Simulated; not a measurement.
Input for the program (plane-wave DFT), VFe:

```yaml
crystal:
  lattice:
    - [2.93950639, 0.0, 0.0]
    - [0.0, 2.93950639, 0.0]
    - [0.0, 0.0, 2.93950639]
  atoms:
    - { symbol: V, position: [0.5, 0.5, 0.5], spin: -0.57 }
    - { symbol: Fe, position: [0.0, 0.0, 0.0], spin: 1.63 }
basis:
  ecutwfc: 420
kpoints:
  mp_grid: { grid: [6, 6, 6] }
hamiltonian:
  xc: pbe
  hubbard: { sites: [{ species: V, l: d, u_eff: 7.8 }] }
scf:
  occupations: { method: gaussian, width: 0.1 }
  lower_state_search: "off"
output:
  forces: true
  stress: true
  eigenvalues: true
  populations: true
magnetization:
  spin_polarized: true
```

Command:

```bash
dft run input.yaml --threads 1 --pin off --max-ram 1331MiB --backend cpu --events-out ev --progress --plain --runs-dir out
```

From the log (HF is the Harris–Foulkes energy, dr2 the density residual in eV):

```text
V: projections on atomic orbitals take those of the free atom [Ne] 3s2 3p6 3d3 4s2, of charge +0.00 (hamiltonian.pseudopotentials.projection_atoms); the dataset's partial waves leave at most 5.8e-7 of an orbital's norm unspanned inside its sphere
Fe: projections on atomic orbitals take those of the free atom [Ne] 3s2 3p6 3d6 4s2, of charge +0.00 (hamiltonian.pseudopotentials.projection_atoms); the dataset's partial waves leave at most 1.1e-6 of an orbital's norm unspanned inside its sphere
Pseudopotential: V, paw, valence charge 13, recommended cutoff 420 eV (normal)
Pseudopotential: Fe, paw, valence charge 16, recommended cutoff 420 eV (normal)
Crystal: 2 atoms, lattice volume = 25.399 Å³
Basis set: ecut = 420 eV, 485 PW (Γ), exchange–correlation on 40×40×40 points (8 copies of the dense FFT grid, shifted against one another)
Bands: 20, of which v1, the nominal top of the filled ones, is band 15 counted from 1 (14 counted from 0)
Symmetry: 48 space group operations
Space group: Pm-3m (ITA 221), of the structure as read, at distance tolerance 2.9e-5 Å
k-points: 20 of 216
Initial density: superposition of atomic densities
Starting moments: Σ|m| = 2.2 μB on 2 of 2 sites
SCF iter   1: HF=-7386.922956 eV  Δρ=2.19e-1 (↑1.13e-1 ↓2.19e-1) dr2=3.42e1  dr2_m=1.18e0  M=-0.009 μB ∫|m|=1.194 μB
SCF iter   2: HF=-7386.232813 eV  Δρ=2.29e-1 (↑2.29e-1 ↓2.17e-1) dr2=4.40e1  dr2_m=5.86e-1  M=-0.190 μB ∫|m|=2.286 μB
SCF iter   3: HF=-7384.426445 eV  Δρ=5.56e-2 (↑4.45e-2 ↓5.56e-2) dr2=1.66e-1  dr2_m=4.92e-1  M=-0.147 μB ∫|m|=2.911 μB
SCF iter   4: HF=-7384.882296 eV  Δρ=6.19e-2 (↑1.86e-2 ↓6.19e-2) dr2=5.45e-1  dr2_m=3.34e-1  M=-0.383 μB ∫|m|=3.737 μB
   ...
SCF iter  18: HF=-7387.106385 eV  Δρ=3.84e-5 (↑2.94e-5 ↓3.84e-5) dr2=7.17e-7  dr2_m=1.48e-7  M=-0.602 μB ∫|m|=5.338 μB
SCF iter  19: F=-7387.106386 eV  HF=-7387.106386 eV  Δρ=1.54e-5 (↑4.72e-6 ↓1.54e-5) dr2=2.99e-8  dr2_m=1.65e-8  M=-0.603 μB ∫|m|=5.338 μB
SCF iter  20: F=-7387.106386 eV  HF=-7387.106386 eV  Δρ=5.14e-6 (↑4.23e-6 ↓5.14e-6) dr2=6.91e-9  dr2_m=2.36e-9  M=-0.603 μB ∫|m|=5.338 μB
SCF 1 converged in 20 iterations: F = -7387.106386 eV  dr2 = 6.91e-9
SCF converged after 20 iterations
an eigenvalue changed by more than its tolerance at an iteration that met the thresholds in force, so the SCF went on 1 time: the last check found none over its tolerance
Magnetization: -0.6027 μB (14.1986 up, 14.8014 down)
Absolute magnetization: 5.3375 μB (∫|ρ↑−ρ↓|, with the PAW one-centre terms)
Per-site moments (μB) at R_I (Å): [(-2.4709, 1.0500), (2.3530, 1.0500)]
Free energy (F): -7387.106386 eV
E sigma→0 (E₀):  -7387.099779 eV
Entropy (-TS):   -0.013213 eV (-6.606 meV/atom)
Fermi energy:    18.202277 eV
--- Forces (eV/Å), atoms counted from 1 ---
  atom   1  V     -0.00000000     0.00000000     0.00000000
  atom   2  Fe    -0.00000000     0.00000000     0.00000000
--- Stress (GPa, compression-positive) ---
       36.030700       0.000000       0.000000
        0.000000      36.030700       0.000000
        0.000000       0.000000      36.030700
  P = ⅓ Tr σ = 36.0307 GPa (360.307 kbar)
```

The inputs are trials, many of them unsound on purpose. Their numbers show the effect of the settings and aren't properties of the material. Under a U the state reached may not be the lowest.

Timing: 4 timed runs behind this took 4.7 to 18 s of wall time each, on one thread (processor not recorded). Among them: PBE single point, 6.3 s; PBE+U single point, 9.7 s. Each time covers all that its run computed. The program was a development build.
